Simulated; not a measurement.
Input and command of a calculation (plane waves; scalar-relativistic PAW potentials unless the input names others):

```yaml
crystal:
  lattice:
    - [3.6889630207, 2.129823793, 3.2456646549]
    - [-3.6889630207, 2.129823793, 3.2456646549]
    - [0.0, -4.259647586, 3.2456646549]
  atoms:
    - { symbol: In, position: [0.2760910119, 0.2794566054, 0.270536372] }
    - { symbol: In, position: [0.7289359777, 0.7323015712, 0.7233813378] }
    - { symbol: P, position: [0.7964547123, 0.2471611161, 0.7909000724] }
    - { symbol: P, position: [0.7964547123, 0.7998203058, 0.2382408827] }
    - { symbol: P, position: [0.2437955226, 0.7998203058, 0.7909000724] }
    - { symbol: P, position: [0.2085722773, 0.7645970605, 0.2030176374] }
    - { symbol: P, position: [0.7411235084, 0.1649051645, 0.2273467979] }
    - { symbol: P, position: [0.2085722773, 0.2119378708, 0.7556768271] }
basis:
  ecutwfc: "80 eV"
kpoints:
  mp_grid: { grid: [6, 6, 6] }
hamiltonian:
  xc: lda
scf:
  occupations: { method: gaussian, width: 0.15 }
  max_iter: 50
output:
  forces: true
  eigenvalues: true
  stress: true
```

```bash
dft run input.yaml --threads 2 --pin off --max-ram 5120MiB --backend cpu --events-out ev --progress --plain --runs-dir out
```

Abridged log:
```
Basis set: ecut = 80 eV, 251 PW (Γ)
Bands: 36, of which v1, the nominal top of the filled ones, is band 28 counted from 1 (27 counted from 0)
Symmetry: 1 space group operations
k-points: 112 of 216 (time reversal used)
SCF iter   1: F=—  HF=-14887.255441 eV  |F-HF|=—  |Δ(HF+E_count)|=         —  Δρ=7.22e-1  dr2=9.91e2  ethr=1.77e-3  ⟨swp⟩=7.9  Hψ=20699  notcnv=0
SCF iter   2: F=—  HF=-14583.841974 eV  |F-HF|=—  |Δ(HF+E_count)|=    3.03e2  Δρ=4.02e-1  dr2=2.00e2  ethr=1.77e-3  ⟨swp⟩=5.5  Hψ=15186  notcnv=0  defer=182
SCF iter   3: F=—  HF=-14471.196483 eV  |F-HF|=—  |Δ(HF+E_count)|=    1.13e2  Δρ=7.15e-2  dr2=8.30e0  ethr=1.77e-3  ⟨swp⟩=9.8  Hψ=19512  notcnv=0  defer=211
SCF iter   4: F=—  HF=-14468.415812 eV  |F-HF|=—  |Δ(HF+E_count)|=    2.78e0  Δρ=1.52e-2  dr2=6.19e-1  ethr=1.77e-3  ⟨swp⟩=2.3  Hψ=8819  notcnv=0  defer=172
SCF iter   5: F=—  HF=-14468.190028 eV  |F-HF|=—  |Δ(HF+E_count)|=   2.26e-1  Δρ=3.89e-3  dr2=4.12e-2  ethr=1.10e-3  ⟨swp⟩=2.5  Hψ=6650  notcnv=0  defer=171
SCF iter   6: F=—  HF=-14468.176213 eV  |F-HF|=—  |Δ(HF+E_count)|=   1.38e-2  Δρ=1.06e-3  dr2=3.41e-3  ethr=7.36e-5  ⟨swp⟩=2.1  Hψ=7569  notcnv=0  defer=171
SCF iter   7: F=—  HF=-14468.175745 eV  |F-HF|=—  |Δ(HF+E_count)|=   4.68e-4  Δρ=5.12e-4  dr2=1.01e-3  ethr=6.09e-6  ⟨swp⟩=2.5  Hψ=7120  notcnv=0  defer=171
SCF iter   8: F=—  HF=-14468.175616 eV  |F-HF|=—  |Δ(HF+E_count)|=   1.29e-4  Δρ=1.93e-4  dr2=1.35e-4  ethr=1.81e-6  ⟨swp⟩=2.4  Hψ=6032  notcnv=0  defer=171
SCF iter   9: F=—  HF=-14468.175595 eV  |F-HF|=—  |Δ(HF+E_count)|=   2.09e-5  Δρ=6.84e-5  dr2=1.14e-5  ethr=2.41e-7  ⟨swp⟩=2.8  Hψ=7090  notcnv=0  defer=171
SCF iter  10: F=—  HF=-14468.175599 eV  |F-HF|=—  |Δ(HF+E_count)|=   3.76e-6  Δρ=1.63e-5  dr2=1.01e-6  ethr=2.04e-8  ⟨swp⟩=2.6  Hψ=7399  notcnv=0  defer=171
SCF iter  11: F=-14468.175598 eV  HF=-14468.175598 eV  |F-HF|=3.15e-8  |Δ(HF+E_count)|=   1.52e-7  Δρ=4.00e-6  dr2=5.21e-8  ethr=1.79e-10  ⟨swp⟩=12.4  Hψ=26737  notcnv=0
SCF 1 converged in 11 iterations: F = -14468.175598 eV  dr2 = 5.21e-8
SCF converged after 11 iterations
Free energy (F): -14468.175598 eV
Harris-Foulkes:  -14468.175598 eV  (|F-HF|=3.15e-8)
Internal energy: -14468.123477 eV  (E = F + TS)
E sigma→0 (E₀):  -14468.149538 eV
Entropy (-TS):   -0.052122 eV (-6.515 meV/atom)
Fermi energy:    9.301369 eV
--- Forces (eV/Å), atoms counted from 1 ---
  atom   1  In     1.30123884     0.02091464     2.88439421
  atom   2  In     0.32892571    -0.49235672    -2.81495875
  atom   3  P     -1.91941412     1.04933102     0.68004334
  atom   4  P      2.99732823    -3.75597263    -1.39221179
  atom   5  P      1.98197522     1.10753051     0.53615352
  atom   6  P      1.96555217    -1.14098059    -0.61451121
  atom   7  P     -6.53061616     0.95972894     0.93290868
  atom   8  P     -0.08844101     2.07092728    -0.59523028
--- Stress (GPa, compression-positive) ---
      -39.075699      -2.565379      -4.457004
       -2.565379     -41.975191       2.811658
       -4.457004       2.811658     -39.222938
  P = ⅓ Tr σ = -40.0913 GPa (-400.913 kbar)
```

Problem. What should be changed?

Solution. The fault is a cutoff far too low (basis.ecutwfc: 420 → "80 eV", the first being the value of the sound run). Setting it back cures it. The log, from which this was withheld above, says: «Warning: basis.ecutwfc = 80 eV is below the records' recommended 420 eV, and the density's cutoff is lower with it unless basis.ecutrho_ratio is high enough to keep the records' density cutoff: compare with a run at a higher cutoff» The run converged all the same, with an energy at zero smearing 100.3 eV/atom above the reference's, pressure -40.09 GPa, largest force 6.666 eV/Å, no gap on the mesh, so convergence alone doesn't show that an input is right. A reference run from the same start on usual settings converged with pressure 2.19 GPa, largest force 4.535 eV/Å, no gap on the mesh.

Time: 2.9 s on 2 threads of AMD EPYC 9R45 96-Core Processor (Zen 5), with other jobs on the host, peak memory 0.4 GiB.